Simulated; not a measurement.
# Al3Pt2: the cost of one run

Computed with an electronic-structure code (DFT PBEsol, scalar-relativistic, plane waves, PAW, unless a step's input says otherwise).

9 further runs of the same task are left out: 9 set aside as unsound or not needed.

### Step 1. The system as given

Symmetry: P-3m1, No. 164, trigonal system. Conventional cell: a = 4.206 Å, b = 4.206 Å, c = 5.179 Å, α = 90.00°, β = 90.00°, γ = 120.00°. Around Al (site symmetry -3m) lie 6 Pt at 2.57 Å. Al (site symmetry 3m) has 5 Pt at 2.50 to 2.68 Å and 3 Al at 2.86 Å as nearest neighbours. Pt (site symmetry 3m) has 8 Al at 2.50 to 2.68 Å as nearest neighbours.

Coordinates:

```cif
data_structure
_symmetry_space_group_name_H-M 'P 1'
_symmetry_Int_Tables_number 1
_cell_length_a 4.2061
_cell_length_b 4.2061
_cell_length_c 5.1795
_cell_angle_alpha 90.000
_cell_angle_beta 90.000
_cell_angle_gamma 120.000
_cell_volume 79.36
loop_
_atom_site_label
_atom_site_type_symbol
_atom_site_fract_x
_atom_site_fract_y
_atom_site_fract_z
_atom_site_occupancy
Al1 Al 0.00000 0.00000 0.00000 1
Al2 Al 0.33333 0.66667 0.64654 1
Al3 Al 0.66667 0.33333 0.35346 1
Pt1 Pt 0.33333 0.66667 0.16447 1
Pt2 Pt 0.66667 0.33333 0.83553 1
```

It goes back to an entry of the Materials Project, which need not be the stable form.

It is the result of an earlier relaxation at this level (volume 15.87 Å³/atom; gap on the mesh: none (metal)).

### Step 2. What is varied

The energy is mapped over a normal mode and a strain (zone-centre modes of the cell shown) (x along [1 0 0], y along [1 2 0], z along [0 0 1] of the conventional cell).

The axes are (1) amplitude of mode 14 (336 cm⁻¹), largest displacement in the unstrained cell: 11 values from −0.249 Å; (2) strain +e along z and -e/2 along x and y: 7 values from −7.00 %.

Nothing else is relaxed (the pattern is fixed in fractional coordinates). Energies count from the relaxed high-symmetry cell. Points are written as (first, second).

The modes come from a phonon run on the reference cell, made beforehand.

Displacement patterns for an amplitude of 1 (Å):

```
atom     x1      y1     z1
 Al1  0.000   1.000  0.000
 Al2  0.000  -0.146  0.000
 Al3  0.000  -0.146  0.000
 Pt4  0.000  -0.049  0.000
 Pt5  0.000  -0.049  0.000
```

### Step 3. Grid point (−0.249 Å, −2.33 %)

The input, input.yaml:

```yaml
crystal:
  lattice:
    - [4.2551492936, 0.0, 0.0]
    - [-2.1275746468, 3.6850673852, 0.0]
    - [0.0, 0.0, 5.0587947499]
  atoms:
    - { symbol: Al, position: [-0.0341785948, -0.0683571896, 0.0] }
    - { symbol: Al, position: [0.338319969, 0.6766399381, 0.6465371122] }
    - { symbol: Al, position: [0.6716533024, 0.3433066048, 0.3534628878] }
    - { symbol: Pt, position: [0.3350072196, 0.6700144392, 0.1644702453] }
    - { symbol: Pt, position: [0.668340553, 0.3366811059, 0.8355297547] }
basis:
  ecutwfc: 420
kpoints:
  mp_grid: { grid: [12, 12, 8] }
hamiltonian:
  xc: pbesol
scf:
  occupations: { method: gaussian, width: 0.15 }
output:
  forces: true
  stress: true
  eigenvalues: true
```

Launch:

```console
$ dft run input.yaml --threads 4 --pin off --max-ram 8192MiB --backend cpu --events-out ev --progress --plain --runs-dir out
```

**Question.** How long does this run take on 4 threads of Arm Neoverse V2, shared host, and how much memory does it need?

About 16 s, with a peak of 0.75 GiB.
